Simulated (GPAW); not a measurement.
# Au (Fm-3m) in GPAW: settings compared

Aim: see how the results for Au move with the level of theory and the settings. Levels: revPBE, mBEEF, PBEsol+D3. Tasks: equation of state, band structure.

Everything below comes from runs of GPAW 26.7.0. Logs are shortened: lines on timing, memory, paths and dates and some standing lists are left out, and cuts for length are marked. The log counts tension as positive stress, the text compression.

**What was measured.**

From “Exploring toroidal anvil profiles for larger sample volumes above 4 Mbar”, 2024, pmc:11102561, for a bulk crystal of Au: bulk modulus 167 GPa.

The results are compared with them further down.

## Step 1: The structure

Symmetry: Fm-3m, No. 225, cubic system. The conventional cell has a = 4.070 Å, b = 4.070 Å, c = 4.070 Å, α = 90.00°, β = 90.00°, γ = 90.00°. Au (site symmetry m-3m) has 12 Au at 2.88 Å as nearest neighbours.

## Step 2: Equation of state, revPBE

File run.py:

```python
from ase.eos import EquationOfState
from ase.io import Trajectory, read
from ase.units import GPa
from gpaw import GPAW, PW

atoms = read('Au.cif')

traj = Trajectory('eos.traj', 'w')
volumes, energies = [], []
for x in [0.94, 0.96, 0.98, 1.0, 1.02, 1.04, 1.06]:
    a = atoms.copy()
    a.set_cell(atoms.cell * x**(1 / 3), scale_atoms=True)
    calc = GPAW(mode=PW(600),
                xc='revPBE',
                kpts={'size': (11, 11, 11), 'gamma': True},
                occupations={'name': 'fermi-dirac', 'width': 0.05},
                nbands=14,
                convergence={'density': 1e-05, 'energy': 1e-05},
                maxiter=150,
                txt=f'eos-{x:.2f}.txt')
    a.calc = calc
    energies.append(a.get_potential_energy(force_consistent=True))
    volumes.append(a.get_volume())
    p = -a.get_stress()[:3].mean() / GPa
    calc.write(f'eos-{x:.2f}.gpw')
    traj.write(a)
    print(f'{x:.2f} {volumes[-1]:10.4f} A^3 {energies[-1]:14.6f} eV {p:9.3f} GPa', flush=True)

v0, e0, B = EquationOfState(volumes, energies, eos='birchmurnaghan').fit()
print(f'V0 = {v0:.4f} A^3, E0 = {e0:.6f} eV, B0 = {B / GPa:.2f} GPa')
```

File Au.cif:

```cif
data_Au
_cell_length_a 2.87792460
_cell_length_b 2.87792460
_cell_length_c 2.87792460
_cell_angle_alpha 60.00000000
_cell_angle_beta 60.00000000
_cell_angle_gamma 60.00000000
_space_group_name_H-M_alt 'P1'
_space_group_name_Hall 'P 1'
_space_group_IT_number 1
loop_
_space_group_symop_operation_xyz
'x,y,z'
loop_
_atom_site_label
_atom_site_type_symbol
_atom_site_symmetry_multiplicity
_atom_site_Wyckoff_symbol
_atom_site_fract_x
_atom_site_fract_y
_atom_site_fract_z
_atom_site_occupancy
Au1 Au 1 a 0.0000000000 0.0000000000 0.0000000000 1
```

Potentials or basis: the program's PAW data sets (release 1.2.1) made for this functional, pw.

Started as:

```sh
$ OMP_NUM_THREADS=1 python run.py
```

Standard output:

```text
__  _  _
 | _ |_)|_||  |
 |__||  | ||/\| - 26.7.0

Input parameters:
  mode=PW(ecut=600.0),
  convergence={'density': 1e-05, 'energy': 1e-05},
  kpts=MonkhorstPack(size=(11, 11, 11), gamma=True),
  maxiter=150,
  nbands=14,
  occupations=Occupations(name='fermi-dirac', width=0.05),
  xc=XC(name='revPBE')

Diagonalizing LCAO Hamiltonian
Converting LCAO to pw mode

       Au

Atoms  # Å, Bohr magnetons
|   | symbol |        x |        y |        z |    initial magnetic moments |
|---|--------|----------|----------|----------|-----------------------------|
| 0 |     Au | 0.000000 | 0.000000 | 0.000000 | ( 0.0000,  0.0000,  0.0000) |

Unit cell  # Å
| periodic |        x |        y |        z |  lengths |    angles |
|----------|----------|----------|----------|----------|-----------|
|      yes | 2.819175 | 0.000000 | 0.000000 | 2.819175 | 60.000000 |
|      yes | 1.409587 | 2.441477 | 0.000000 | 2.819175 | 60.000000 |
|      yes | 1.409587 | 0.813826 | 2.301847 | 2.819175 | 60.000000 |

Number of symmetries: 48
Symmetry operations  # r_c * U_cc + t_c -> r_c
|    | kind |            matrix            |
|----|------|------------------------------|
|  0 |  σ   |  1, 0, 0,  1, 0,-1,  1,-1, 0 |
|  1 |  C2  |  1, 0, 0,  1,-1, 0,  1, 0,-1 |
|  2 |  E   |  1, 0, 0,  0, 1, 0,  0, 0, 1 |
|  3 |  σ   |  1, 0, 0,  0, 0, 1,  0, 1, 0 |
|  4 |  C4  |  1, 0,-1,  1, 0, 0,  1,-1, 0 |
|  5 |  S6  |  1, 0,-1,  1,-1, 0,  1, 0, 0 |
|  6 |  σ   |  1, 0,-1,  0, 1,-1,  0, 0,-1 |
|  7 |  C3  |  1, 0,-1,  0, 0,-1,  0, 1,-1 |
|  8 |  S6  |  1,-1, 0,  1, 0, 0,  1, 0,-1 |
|  9 |  C4  |  1,-1, 0,  1, 0,-1,  1, 0, 0 |
| 10 |  C3  |  1,-1, 0,  0,-1, 1,  0,-1, 0 |
| 11 |  σ   |  1,-1, 0,  0,-1, 0,  0,-1, 1 |
| 12 |  σ   |  0, 1, 0,  1, 0, 0,  0, 0, 1 |
| 13 |  C4  |  0, 1, 0,  0, 1,-1, -1, 1, 0 |
| 14 |  C3  |  0, 1, 0,  0, 0, 1,  1, 0, 0 |
| 15 |  S6  |  0, 1, 0, -1, 1, 0,  0, 1,-1 |
| 16 |  C2  |  0, 1,-1,  1, 0,-1,  0, 0,-1 |
| 17 |  σ   |  0, 1,-1,  0, 1, 0, -1, 1, 0 |
| 18 |  S4  |  0, 1,-1,  0, 0,-1,  1, 0,-1 |
| 19 |  C4  |  0, 1,-1, -1, 1, 0,  0, 1, 0 |
| 20 |  C3  |  0, 0, 1,  1, 0, 0,  0, 1, 0 |
| 21 |  σ   |  0, 0, 1,  0, 1, 0,  1, 0, 0 |
| 22 |  S6  |  0, 0, 1,  0,-1, 1, -1, 0, 1 |
| 23 |  C4  |  0, 0, 1, -1, 0, 1,  0,-1, 1 |
| 24 |  S4  |  0, 0,-1,  1, 0,-1,  0, 1,-1 |
| 25 |  C3  |  0, 0,-1,  0, 1,-1,  1, 0,-1 |
| 26 |  C2  |  0, 0,-1,  0,-1, 0, -1, 0, 0 |
| 27 |  S6  |  0, 0,-1, -1, 0, 0,  0,-1, 0 |
| 28 |  S4  |  0,-1, 1,  1,-1, 0,  0,-1, 0 |
| 29 |  C4  |  0,-1, 1,  0, 0, 1, -1, 0, 1 |
| 30 |  C2  |  0,-1, 1,  0,-1, 0,  1,-1, 0 |
| 31 |  σ   |  0,-1, 1, -1, 0, 1,  0, 0, 1 |
| 32 |  C3  |  0,-1, 0,  1,-1, 0,  0,-1, 1 |
| 33 |  S6  |  0,-1, 0,  0, 0,-1, -1, 0, 0 |
| 34 |  S4  |  0,-1, 0,  0,-1, 1,  1,-1, 0 |
| 35 |  C2  |  0,-1, 0, -1, 0, 0,  0, 0,-1 |
| 36 |  C2  | -1, 1, 0,  0, 1, 0,  0, 1,-1 |
| 37 |  S6  | -1, 1, 0,  0, 1,-1,  0, 1, 0 |
| 38 |  S4  | -1, 1, 0, -1, 0, 1, -1, 0, 0 |
| 39 |  C3  | -1, 1, 0, -1, 0, 0, -1, 0, 1 |
| 40 |  S6  | -1, 0, 1,  0, 0, 1,  0,-1, 1 |
| 41 |  C2  | -1, 0, 1,  0,-1, 1,  0, 0, 1 |
| 42 |  C3  | -1, 0, 1, -1, 1, 0, -1, 0, 0 |
| 43 |  S4  | -1, 0, 1, -1, 0, 0, -1, 1, 0 |
| 44 |  C2  | -1, 0, 0,  0, 0,-1,  0,-1, 0 |
| 45 |  i   | -1, 0, 0,  0,-1, 0,  0, 0,-1 |
| 46 |  σ   | -1, 0, 0, -1, 1, 0, -1, 0, 1 |
| 47 |  C2  | -1, 0, 0, -1, 0, 1, -1, 1, 0 |

BZ-sampling:
  Number of BZ points: 1331
  Number of IBZ points: 56

  Monkhorst-Pack size: [11, 11, 11]
  Monkhorst-Pack shift: [0, 0, 0]

K-points  # in reciprocal-cell coordinates
|     |                                coordinates |     weight |
|-----|--------------------------------------------|------------|
|   0 | (  0.00000000,   0.00000000,   0.00000000) | 0.00075131 |
|   1 | (  0.09090909,   0.09090909,   0.00000000) | 0.00450789 |
|   2 | (  0.09090909,   0.09090909,   0.09090909) | 0.00601052 |
|   3 | (  0.18181818,   0.09090909,   0.09090909) | 0.00901578 |
|   4 | (  0.18181818,   0.18181818,   0.00000000) | 0.00450789 |
|   5 | (  0.18181818,   0.18181818,   0.09090909) | 0.01803156 |
|   6 | (  0.18181818,   0.18181818,   0.18181818) | 0.00601052 |
|   7 | (  0.27272727,   0.18181818,   0.09090909) | 0.01803156 |
|   8 | (  0.27272727,   0.18181818,   0.18181818) | 0.01803156 |
|   9 | (  0.27272727,   0.27272727,   0.00000000) | 0.00450789 |
| ... |                                            |            |
|  55 | (  0.45454545,   0.45454545,   0.45454545) | 0.00601052 |

Plane wave coefficients: 538
Cutoff: 600.0 eV

Spin-components: 1 (collinear spins)
Bands:           14
Projectors:      6
Spin-degeneracy: 2
Datatype:        complex128

Parallelization:
  kpt:    1
  domain: 1
  band:   1

Density:
  Valence electrons: 11.0
  Components: 1
  Grid points: [16 16 16]
  Charge: 0.0  # |e|

Potential:
  Grid points: [16 16 16]

species:
  Au:
    name:    Gold
    Z:       79.0
    valence: 11
    core:    68
    charge:  0.0  # [|e|]
    compensation charges:
      type: gauss
      rc: 0.42  # [Å]
      lmax: 2
    cutoffs:
      filter: 2.33  # [Å]
      core: 2.81  # [Å]
    projectors
    | kind |    occ | energy [eV] | rcut [Å] |
    |------|--------|-------------|----------|
    |   6s |  1.000 |      -5.619 |    1.323 |
    |   6p |  0.000 |      -0.750 |    1.323 |
    |   5d | 10.000 |      -6.822 |    1.323 |
    |    s |        |      21.593 |    1.323 |
    |    p |        |      26.461 |    1.323 |
    |    d |        |      20.390 |    1.323 |

    Using partial waves for Au as LCAO basis

Reference energy: -516608.788256  # eV

eigensolver:
  PPCG
  Converge bands: occupied
  niter=2

density mixing:
  MSR1-Mixer
  Pratt-step length: 0.05
  Maximum mixing coefficient: 0.75
  Old densities: 10
  SVD Regularization: 0.005
  Good broyden scale: 1.0
  Trust region scale: 1.0
  Backstep threshold: 4.0
  History deletion threshold: 6.0
  Fourier metric: weight=20.0, sigma=0.015

occupation numbers:
  Fermi-Dirac:
    width: 0.0500  # eV

poisson solver:
  ecut: 4800.0  # eV

xc functional:
  name: revPBE with 2 nearest neighbor stencil

convergence criteria:
- Maximum integral of absolute [dens]ity change: 1e-05 electrons / valence electron
- Maximum [total energy] change in last 3 cyles: 1e-05 eV / valence electron
- Maximum integral of absolute [eigenst]ate change: 4e-08 eV^2 / valence electron
maximum number of iterations: 150

SCF iterations
|iter     | |      energy | eigst |  dens |
|---------|-|-------------|-------|-------|
|iter:   1| |   -2.732787 | -0.34 |       |
|iter:   2| |   -2.681554 | -2.78 | -1.11 |
|iter:   3| |   -2.473589 | -2.34 | -1.15 |
|iter:   4| |   -2.471198 | -4.15 | -2.07 |
|iter:   5| |   -2.470450 | -4.00 | -2.37 |
|iter:   6| |   -2.470444 | -6.81 | -3.69 |
|iter:   7| |   -2.470442c| -7.25 | -3.98 |
|iter:   8| |   -2.470442c| -8.94c| -5.25c|

Converged in 8 steps
Energy contributions relative to reference atoms: (reference = -516608.788256)

Energy contributions:
  Kinetic:           3.307586
  Coulomb:          -3.313720
  Zero:              0.164220
  External:          0.000000
  Xc:               -2.627306
  Entropy:          -0.002443
  Spinorbit:         0.000000
  ----------------------------
  Free energy:      -2.471663
  Extrapolated:     -2.470442

dipole moment: (-19.260615, -11.120121, -7.863113)  # |e|*Ang

Fermi level: 11.323
Eigenvalues  # (at kpt = [0.000, 0.000, 0.000])
| band index |      eig [eV] | occ [0-2] |
|------------|---------------|-----------|
|          0 |         0.722 |     2.000 |
|          1 |         6.220 |     2.000 |
|          2 |         6.220 |     2.000 |
|          3 |         6.220 |     2.000 |
|          4 |         7.928 |     2.000 |
|          5 |         7.928 |     2.000 |
|          6 |        27.039 |     0.000 |
|          7 |        31.323 |     0.000 |
|          8 |        31.323 |     0.000 |
|          9 |        31.323 |     0.000 |
|         10 |        35.434 |     0.000 |
|         11 |        40.599 |     0.000 |
|         12 |        40.599 |     0.000 |
|         13 |        40.599 |     0.000 |

No gap
No difference between direct/indirect transitions

Stress tensor  # eV/Ang^3
|         x |         y |         z |
|-----------|-----------|-----------|
| -0.198708 |  0.000000 |  0.000000 |
|  0.000000 | -0.198708 |  0.000000 |
|  0.000000 |  0.000000 | -0.198708 |

# Writing to eos-0.94.gpw (mode='')
```

Run time: 50 s. Hardware: 1 thread of Intel Xeon Platinum 8488C (Sapphire Rapids), shared host; peak memory 0.19 GiB.

Results:

```yaml
Equilibrium_volume: "18.55 Å³/atom (rough: see the caveat)"
Bulk_modulus: 126 GPa (rough)
```

Energy against volume, from the lowest point:
```tsv
volume (Å³/atom)	energy (meV/atom)
15.843	214.14
16.181	153.29
16.518	104.24
16.855	65.54
17.192	35.96
17.529	14.44
17.866	0.00
```

Caveat: with this Au data set, volumes or pressures lay over 1.5 % or 2 GPa off other programs in two to four cells of ten; the minimum lies near or beyond the end of the volumes run. Spin-orbit coupling is left out, which matters for the levels of Au.

## Step 3: Band structure, revPBE, spin-orbit coupling, no magnetisation

File run.py:

```python
import numpy as np
from ase.dft.bandgap import bandgap
from ase.io import write
from ase.spacegroup import crystal
from ase.units import GPa
from gpaw import GPAW, PW
from gpaw.spinorbit import soc_eigenstates

# Au 4a
atoms = crystal(['Au'],
                basis=[[0.0, 0.0, 0.0]],
                spacegroup=225, setting=1,  # Fm-3m
                cellpar=[4.07, 4.07, 4.07, 90.0, 90.0, 90.0],
                primitive_cell=True)

calc = GPAW(mode=PW(600),
            xc='revPBE',
            kpts={'size': (11, 11, 11), 'gamma': True},
            occupations={'name': 'fermi-dirac', 'width': 0.05},
            nbands=14,
            convergence={'density': 1e-05, 'energy': 1e-05},
            maxiter=150,
            txt='gpaw.txt')
atoms.calc = calc
energy = atoms.get_potential_energy()
forces = atoms.get_forces()
stress = atoms.get_stress()
calc.write('gs.gpw')
write('result.traj', atoms)
print(f'Energy: {energy:.6f} eV')
print('Forces (eV/A):')
print(forces.round(4))
print('Stress (GPa):', (stress / GPa).round(3))
print('Fermi level:', round(calc.get_fermi_level(), 4), 'eV')
print(f'Gap: {bandgap(calc)[0]:.4f} eV, direct: {bandgap(calc, direct=True)[0]:.4f} eV')

path = atoms.cell.bandpath('GXWKGLUWLK,UX', npoints=80, eps=1e-4)
bs_calc = calc.fixed_density(kpts=path, symmetry='off', nbands=21,
                             convergence={'bands': 'CBM+6.0', 'eigenstates': 1e-6}, txt='bands.txt')
bs = bs_calc.band_structure()
bs.write('bs.json')
print(f'Gap on the path: {bandgap(bs_calc)[0]:.4f} eV')

soc = soc_eigenstates(bs_calc, theta=54.7, phi=45)
np.savetxt('soc_bands.dat', soc.eigenvalues(), fmt='%.4f')
mesh = soc_eigenstates('gs.gpw', theta=54.7, phi=45)
np.savetxt('soc_mesh.dat', mesh.eigenvalues(), fmt='%.4f')
print('Fermi level with spin-orbit coupling:', round(mesh.fermi_level, 4), 'eV')
```

Potentials or basis: the program's PAW data sets (release 1.2.1) made for this functional, pw.

Started as:

```sh
$ OMP_NUM_THREADS=1 python run.py
```

Run time: 19 s. Hardware: 1 thread of Intel Xeon Platinum 8488C (Sapphire Rapids), shared host; peak memory 0.22 GiB.

The run converged. Its results:

| Quantity | Value |
| --- | --- |
| Free energy | -2.6203 eV |
| Pressure | 16.1 GPa |
| Band gap along the path | none (metal or under the smearing width) |

Levels at the corners of the path, in eV from the Fermi level:
| point | band 8 | band 9 | band 10 | band 11 | band 12 | band 13 |
| --- | --- | --- | --- | --- | --- | --- |
| Γ | -4.22 | -3.00 | -3.00 | -3.00 | -3.00 | 15.60 |
| X | -2.12 | -1.03 | -1.03 | 0.63 | 0.63 | 5.92 |
| W | -3.23 | -1.64 | -1.64 | 4.88 | 4.88 | 5.32 |
| K | -3.02 | -1.94 | -1.94 | 3.78 | 3.78 | 4.65 |
| Γ | -4.22 | -3.00 | -3.00 | -3.00 | -3.00 | 15.60 |
| L | -2.38 | -1.62 | -1.62 | -1.26 | -1.26 | 3.20 |
| U | -3.02 | -1.94 | -1.94 | 3.78 | 3.78 | 4.65 |
| W | -3.23 | -1.64 | -1.64 | 4.88 | 4.88 | 5.32 |
| L | -2.38 | -1.62 | -1.62 | -1.26 | -1.26 | 3.20 |
| K | -3.02 | -1.94 | -1.94 | 3.78 | 3.78 | 4.65 |
| U | -3.02 | -1.94 | -1.94 | 3.78 | 3.78 | 4.65 |
| X | -2.12 | -1.03 | -1.03 | 0.63 | 0.63 | 5.92 |

Caveat: with this Au data set, volumes or pressures lay over 1.5 % or 2 GPa off other programs in two to four cells of ten; spin-orbit coupling was added after a scalar SCF, so levels and gaps hold it while energy, forces, pressure and moments don't; this program's spin-orbit splittings come out too wide for heavy elements; so large a pressure means that the cell lies far from this level's equilibrium, or that cutoff or potentials fall short.

(Part 1 of 2 ends here.)
